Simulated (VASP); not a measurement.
# SnS (Cmcm) in VASP: settings compared

The runs below take SnS through relaxation of cell and atoms, with PBEsol, LDA, PBE, PBE+D3(BJ).

All numbers are computed with VASP 6.6.1; they aren't measurements. Logs are shortened: lines on timing, memory, paths and dates and some standing lists are left out, and cuts for length are marked.

## 1. The structure

The structure is orthorhombic, space group Cmcm (No. 63). The conventional cell has a = 4.148 Å, b = 11.480 Å, c = 4.177 Å, α = 90.00°, β = 90.00°, γ = 90.00°. Sn (site symmetry m2m) has 5 S at 2.63 to 2.96 Å as nearest neighbours. S (site symmetry m2m) is surrounded by 5 Sn at 2.63 to 2.96 Å.

Measurements of this composition are mostly on another form, of space group No. 62.

## 2. Relaxation of cell and atoms, PBEsol

Input file INCAR:

```
ALGO = Normal
EDIFF = 1E-7
EDIFFG = -0.005
ENCUT = 600
GGA = PS
IBRION = 2
ISIF = 3
ISMEAR = 0
LASPH = T
LCHARG = F
LREAL = F
LWAVE = F
NELM = 60
NSW = 90
PREC = Accurate
SIGMA = 0.02
```

Input file KPOINTS:

```
k-points
0
Gamma
  10 10 8
```

Input file POSCAR:

```
SnS
1.0
    2.0740000000     -5.7400000000      0.0000000000
    2.0740000000      5.7400000000      0.0000000000
    0.0000000000      0.0000000000      4.1770000000
Sn S
2 2
Direct
    0.8800000000      0.1200000000      0.2500000000
    0.1200000000      0.8800000000      0.7500000000
    0.6510000000      0.3490000000      0.2500000000
    0.3490000000      0.6510000000      0.7500000000
```

Potentials or basis: VASP PAW PBE potentials, release 64 (Sn_d, S).

Run with:

```console
$ cat potpaw_PBE.64/Sn_d/POTCAR potpaw_PBE.64/S/POTCAR > POTCAR
$ mpirun -np 1 vasp_std > vasp.out
```

OUTCAR:

```text
EDIFF = 1E-7
   EDIFFG = -0.005
   ENCUT = 600
   GGA = PS
   IBRION = 2
   ISIF = 3
   ISMEAR = 0
   LASPH = T
   LREAL = F
   NELM = 60
   NSW = 90
   PREC = Accurate

 ion  position               nearest neighbor table
   1  0.880  0.120  0.250-   3 2.63   4 2.96   4 2.96   4 2.96   4 2.96   2 3.46   2 3.46
   2  0.120  0.880  0.750-   4 2.63   3 2.96   3 2.96   3 2.96   3 2.96   1 3.46   1 3.46
   3  0.651  0.349  0.250-   1 2.63   2 2.96   2 2.96   2 2.96   2 2.96
   4  0.349  0.651  0.750-   2 2.63   1 2.96   1 2.96   1 2.96   1 2.96

  LATTYP: Found a base centered orthorhombic cell.
 ALAT       =     4.1480000000
 B/A-ratio  =     2.7675988428
 C/A-ratio  =     1.0069913211

  Lattice vectors:

 A1 = (   2.0740000000,  -5.7400000000,   0.0000000000)
 A2 = (   2.0740000000,   5.7400000000,   0.0000000000)
 A3 = (   0.0000000000,   0.0000000000,   4.1770000000)

Analysis of symmetry for initial positions (statically):
=====================================================================
 Subroutine PRICEL returns:
 Original cell was already a primitive cell.

 Routine SETGRP: Setting up the symmetry group for a
 base centered orthorhombic supercell.

 Subroutine GETGRP returns: Found  8 space group operations
 (whereof  4 operations were pure point group operations)
 out of a pool of  8 trial point group operations.

The static configuration has the point symmetry C_2h.
 The point group associated with its full space group is D_2h.

Analysis of symmetry for dynamics (positions and initial velocities):
=====================================================================
 Subroutine PRICEL returns:
 Original cell was already a primitive cell.

 Routine SETGRP: Setting up the symmetry group for a
 base centered orthorhombic supercell.

 Subroutine GETGRP returns: Found  8 space group operations
 (whereof  4 operations were pure point group operations)
 out of a pool of  8 trial point group operations.

The dynamic configuration has the point symmetry C_2h.
 The point group associated with its full space group is D_2h.

 Subroutine INISYM returns: Found  8 space group operations
 (whereof  4 operations are pure point group operations),
 and found     1 'primitive' translations

----------------------------------------------------------------------------------------

                                     Primitive cell

  volume of cell :      99.4524

  direct lattice vectors                    reciprocal lattice vectors
     2.074000000 -5.740000000  0.000000000     0.241080039 -0.087108014  0.000000000
     2.074000000  5.740000000  0.000000000     0.241080039  0.087108014  0.000000000
     0.000000000  0.000000000  4.177000000     0.000000000  0.000000000  0.239406272
[... 90 lines left out ...]
   EDIFFG = -.5E-02   stopping-criterion for IOM
   NSW    =     90    number of steps for IOM
   IBRION =      2    ionic relax: 0-MD 1-quasi-New 2-CG
   NFREE  =      1    steps in history (QN), initial steepest desc. (CG)
   ISIF   =      3    stress and relaxation
   ISYM   =      2    0-nonsym 1-usesym 2-fastsym
   POTIM  = 0.5000    time-step for ionic-motion
   TEBEG  =    0.0;   TEEND  =   0.0 temperature during run
   PSTRESS=    0.0 pullay stress
   NELECT =      40.0000    total number of electrons
   NUPDOWN=      -1.0000    fix difference up-down
   EMIN   =  10.00;   EMAX   =-10.00  energy-range for DOS
   EFERMI =   0.00;   METHOD = LEGACY
   ISMEAR =     0;   SIGMA  =   0.02  broadening in eV -4-tet -1-fermi 0-gaus
   EFERMI_NEDOS =   21; number of points for ismear=-14 and -15
   IALGO  =     38    algorithm
   IMIX   =      4    mixing-type and parameters
     AMIX     =   0.40;   BMIX     =  1.00
     AMIX_MAG =   1.60;   BMIX_MAG =  1.00
  volume/ion in A,a.u.               =      24.86       167.78
  Fermi-wavevector in a.u.,A,eV,Ry     =   1.208435  2.283610 19.868778  1.460314
  Thomas-Fermi vector in A             =   2.344042
   LORBIT       =      0    0 simple, 1 ext, 2 COOP (PROOUT), +10 PAW based schemes
   GGA     = PS    functional components
   LHFCALC =     F    Hartree Fock is set to
   AEXX    =    0.0000 exact exchange contribution
   IVDW    =     0    specifies the selected vdW correction
   LEPSILON=     F    determine dielectric tensor
   LRPA    =     F    only Hartree local field effects (RPA)
 conjugate gradient relaxation of ions
 non-spin polarized calculation
 Gauss-broadening in eV      SIGMA  =   0.02
  energy-cutoff  :      600.00
  volume of cell :       99.45
 maximum number of plane-waves:      3348
 NGX is ok and might be reduce to    50
   NGX = 25   NGY = 25   NGZ = 17

--------------------------------------- Ionic step        1  -------------------------------------------

 number of electron      39.9999993 magnetization

 Free energy of the ion-electron system (eV)
  ---------------------------------------------------
  ext. energy  EPLUGINS =         0.00000000
  ---------------------------------------------------
  free energy    TOTEN  =       -19.03517717 eV

  energy without entropy =      -19.03517717  energy(sigma->0) =      -19.03517717

 E-fermi :   5.7934     XC(G=0):  -9.9395

 val. band max:        5.6860036891   @ k =   0.3000   0.3000   0.0000
 cond. band min:       6.2622821978   @ k =   0.5000   0.5000   0.0000
 fundamental gap:      0.5762785087
 Fermi energy:         5.7933505922

 k-point     1 :       0.0000    0.0000    0.0000
  band No.  band energies     occupation
      1     -15.5047      2.00000
      2     -15.5023      2.00000
      3     -15.4825      2.00000
      4     -15.4770      2.00000
      5     -15.4751      2.00000
      6     -15.4568      2.00000
[... 746 lines left out ...]
  FREE ENERGIE OF THE ION-ELECTRON SYSTEM (eV)
  ---------------------------------------------------
  free  energy   TOTEN  =       -19.1472291240 eV

  energy  without entropy=      -19.1472291240  energy(sigma->0) =      -19.14722912

[... ionic steps 4 to 13 ...]

--------------------------------------- Ionic step       14  -------------------------------------------

 number of electron      40.0000001 magnetization

------------------------ aborting loop because EDIFF is reached ----------------------------------------
[... 71 lines left out ...]
--------------------------------------- Ionic step       16  -------------------------------------------

 number of electron      40.0000001 magnetization

 Free energy of the ion-electron system (eV)
  ---------------------------------------------------
  ext. energy  EPLUGINS =         0.00000000
  ---------------------------------------------------
  free energy    TOTEN  =       -19.15742482 eV

  energy without entropy =      -19.15740203  energy(sigma->0) =      -19.15741343

 E-fermi :   6.9641     XC(G=0): -10.2842

 val. band max:        6.9462104294   @ k =   0.3000   0.3000   0.0000
 cond. band min:       6.9756565034   @ k =   0.5000   0.5000   0.0000
 fundamental gap:      0.0294460740
 Fermi energy:         6.9640771966

 k-point     1 :       0.0000    0.0000    0.0000
  band No.  band energies     occupation
      1     -14.5800      2.00000
      2     -14.5752      2.00000
      3     -14.5510      2.00000
      4     -14.5489      2.00000
      5     -14.5484      2.00000
      6     -14.5474      2.00000
[... 670 lines left out ...]
  FREE ENERGIE OF THE ION-ELECTRON SYSTEM (eV)
  ---------------------------------------------------
  free  energy   TOTEN  =       -19.1574248226 eV

  energy  without entropy=      -19.1574020349  energy(sigma->0) =      -19.15741343

 reached required accuracy - stopping structural energy minimisation
```

OSZICAR:

```text
N       E                     dE             d eps       ncg     rms          rms(c)
DAV:   1     0.373378701892E+03    0.37338E+03   -0.21645E+04  7480   0.240E+03
DAV:   2     0.306148415484E+02   -0.34276E+03   -0.33879E+03  7624   0.557E+02
[... 148 lines left out ...]
DAV:   1    -0.191575348047E+02   -0.12085E-03   -0.47257E-03  8552   0.759E-01    0.623E-02
DAV:   2    -0.191574473389E+02    0.87466E-04   -0.32903E-04  9272   0.218E-01    0.281E-02
DAV:   3    -0.191574240789E+02    0.23260E-04   -0.95730E-05  9680   0.121E-01    0.844E-03
DAV:   4    -0.191574244262E+02   -0.34722E-06   -0.76322E-06  8592   0.226E-02    0.418E-03
DAV:   5    -0.191574247289E+02   -0.30269E-06   -0.59748E-07  8672   0.761E-03    0.151E-03
DAV:   6    -0.191574248226E+02   -0.93704E-07   -0.15672E-07  4728   0.384E-03
  16 F= -.19157425E+02 E0= -.19157413E+02  d E =-.109192E-04
```

CONTCAR:

```text
SnS
   1.00000000000000
     2.0201809048363844   -5.6516622945789630    0.0000000000000000
     2.0201809048363844    5.6516622945789630   -0.0000000000000000
     0.0000000000000000    0.0000000000000000    4.0414020899665344
  Sn              S
     2     2
Direct
     0.8766204375910164    0.1233795624089838    0.2500000000000000
     0.1233795624089838    0.8766204375910164    0.7500000000000000
     0.6477005473641699    0.3522994526358301    0.2500000000000000
     0.3522994526358301    0.6477005473641699    0.7500000000000000

  0.00000000E+00  0.00000000E+00  0.00000000E+00
  0.00000000E+00  0.00000000E+00  0.00000000E+00
  0.00000000E+00  0.00000000E+00  0.00000000E+00
  0.00000000E+00  0.00000000E+00  0.00000000E+00
```

Run time: 47 min. Hardware: 1 thread of Intel Xeon 6975P-C (Granite Rapids), shared host; peak memory 0.57 GiB.

What came out:

```yaml
Free_energy: -19.1574 eV
Relaxed_volume: 23.07 Å³/atom
Relaxed_cell: a = 6.002 Å, b = 6.002 Å, c = 4.041 Å, α = 90.00°, β = 90.00°, γ = 140.66°
Space_group_after_relaxing_to_0.05_Å: Cmcm (No. 63)
Energy_gained_by_relaxing: 30.6 meV/atom
Ionic_steps: 16
Pressure_after_relaxing: 0.0 GPa
Largest_force_after_relaxing: 0.005 eV/Å
Band_gap_on_the_k_mesh: 0.03 eV, indirect (least direct gap 0.88 eV)
```

Forces in eV/Å, atoms in the order of the input:
```
Sn   0.000 -0.005  0.000
Sn   0.000  0.005  0.000
S    0.000  0.004  0.000
S    0.000 -0.004  0.000
```

Step by step:
| step | energy change (eV) | largest force (eV/Å) | pressure (GPa) | volume (Å³) |
| --- | --- | --- | --- | --- |
| 1 | 0.0000 | 0.4848 | -4.29 | 99.45 |
| 2 | -0.0984 | 0.3392 | 1.91 | 90.18 |
| 3 | -0.1121 | 0.2145 | 0.09 | 92.42 |
| 4 | -0.1190 | 0.0572 | 0.06 | 92.14 |
| 5 | -0.1190 | 0.0592 | 0.06 | 92.12 |
| 6 | -0.1197 | 0.0536 | 0.02 | 92.21 |
| 7 | -0.1211 | 0.0376 | -0.11 | 92.49 |
| 8 | -0.1208 | 0.0113 | -0.38 | 93.05 |
| 9 | -0.1215 | 0.0253 | -0.25 | 92.73 |
| 10 | -0.1219 | 0.0277 | 0.01 | 92.42 |
| 11 | -0.1219 | 0.0283 | 0.02 | 92.41 |
| 12 | -0.1220 | 0.0201 | 0.02 | 92.38 |
| 13 | -0.1221 | 0.0057 | 0.02 | 92.31 |
| 14 | -0.1222 | 0.0048 | -0.01 | 92.33 |
| 15 | -0.1222 | 0.0047 | -0.02 | 92.34 |
| 16 | -0.1222 | 0.0045 | 0.00 | 92.28 |

Final structure:
```
Sn S
1.0
     2.02018   -5.65166    0.00000
     2.02018    5.65166    0.00000
     0.00000    0.00000    4.04140
Sn S
2 2
Direct
  0.87662 0.12338 0.25000
  0.12338 0.87662 0.75000
  0.64770 0.35230 0.25000
  0.35230 0.64770 0.75000
```

Levels at points of the mesh, in eV from the valence-band top:
| k point | band 17 | band 18 | band 19 | band 20 | band 21 | band 22 | band 23 | band 24 |
| --- | --- | --- | --- | --- | --- | --- | --- | --- |
| (0.00, 0.00, 0.00) | -3.77 | -2.91 | -2.35 | -0.93 | 3.17 | 3.85 | 3.97 | 4.62 |
| (0.50, 0.00, 0.00) | -2.53 | -2.30 | -1.06 | -0.24 | 1.06 | 1.16 | 1.21 | 2.42 |
| (0.50, 0.50, 0.00) | -2.89 | -2.37 | -2.34 | -0.94 | 0.03 | 3.30 | 3.47 | 4.09 |
| (0.00, 0.00, 0.50) | -2.38 | -2.38 | -0.53 | -0.53 | 0.75 | 0.75 | 1.57 | 1.57 |
| (0.50, 0.00, 0.50) | -4.53 | -4.53 | -2.23 | -2.23 | 2.28 | 2.28 | 4.60 | 4.60 |
| (0.50, 0.50, 0.50) | -2.29 | -2.29 | -1.33 | -1.33 | 1.75 | 1.75 | 2.16 | 2.16 |

Caveat: the PAW data sets were made with another functional, which shifts forces and pressure a little; spin-orbit coupling is left out, which moves the levels of the heavy elements.

(Continued in part 2 of 2.)
